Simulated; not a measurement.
# Run times of several calculations on RbOs2O6

Cell: 18 atoms, space group Fd-3m, a = 7.179 Å, b = 7.179 Å, c = 7.179 Å, α = 60.00°, β = 60.00°, γ = 60.00°.

All runs are DFT with the program on 1 thread of Arm Neoverse V1 (aarch64; 8 cores open to the job, memory cap 2.5 GiB, no GPU), a shared host.

Q: Rank the runs by wall time, shortest first.
A. single point, PBE, 420 eV, 5×5×5 k-points, smearing 0.05 eV
B. single point, PBE with spin–orbit coupling, 420 eV, 6×6×6 k-points, smearing 0.05 eV
C. single point, r2SCAN, 500 eV, 6×6×6 k-points, smearing 0.05 eV

A: A (26 s, 0.65 GiB), C (88 s, 1.3 GiB), B (8.3 min, 1.8 GiB).
